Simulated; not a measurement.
## Point defect: Ni on a Si site in SiC

Level of theory: DFT PBE, scalar-relativistic, plane waves, PAW. (420 eV cutoff, 2×2×2 k-mesh, shifted by half a step, Gaussian smearing of 0.01 eV, collinear spin)

Host crystal, relaxed:

```
Si C
1.0
     3.09194    0.00000    0.00000
    -1.54597    2.67770    0.00000
     0.00000    0.00000    5.07429
Si C
2 2
Direct
  0.33333 0.66667 0.49958
  0.66667 0.33333 0.99958
  0.33333 0.66667 0.87542
  0.66667 0.33333 0.37542
```

Supercell of 48 atoms, rows in host cell vectors: -2 0 -1; 2 2 -1; 0 -2 -1. Atoms relax at the host's cell, keeping the symmetry that the supercell leaves at the site. The cell is small, so energies carry finite-size errors of tenths of an eV. The host's Kohn–Sham gap is 2.31 eV. Atoms are taken from and returned to the elements' standard states. Charged cells are corrected for image charges with the computed static dielectric tensor (mean 10.6) and aligned with the host's potential at far atoms (alignment terms reach 0.12 eV; the program doubts the alignment in some charges, where it is up to 0.02 eV). No band-filling term is added, and the Fermi level counts from the host's valence band top.

Defect: Ni on a Si site set at (0.333, 0.667, 0.500) of the host cell. Before relaxation its nearest neighbours are 3 C at 1.89 Å, 1 C at 1.91 Å.

| charge | E_f at the valence band top (eV) | over the neutral state (eV) | moment (μB) | largest move (Å) | atoms near the site |
| --- | --- | --- | --- | --- | --- |
| +1 | 4.07 | -0.33 | 1.00 | 0.05 | 3 C at 1.93 Å, 1 C at 1.95 Å |
| 0 | 4.39 | 0.00 | 2.00 | 0.08 | 3 C at 1.96 Å, 1 C at 1.97 Å |
| -1 | 5.14 | 0.75 | 3.00 | 0.09 | 4 C at 1.99 Å |

Among the charges computed the stable one is +1 at the valence band top, changing to 0 at 0.33 eV, changing to -1 at 0.75 eV.

Cost: 7 of the runs behind this took 1.4 to 53 s of wall time each (median 17 s), on 1 to 4 threads of AMD EPYC 9R14 (Zen 4), where recorded. For example: PBE single point, 2.6 s on 4 threads; PBE relaxation (3 runs), 45 to 53 s each on 4 threads. Launch command of the longest: `dft run input.yaml --threads 4 --pin off --max-ram 6144MiB --backend cpu --events-out ev --progress --plain --runs-dir out`. The times give a sense of scale, and aren't a controlled comparison. Some machines were shared with other jobs. The program was a development build.
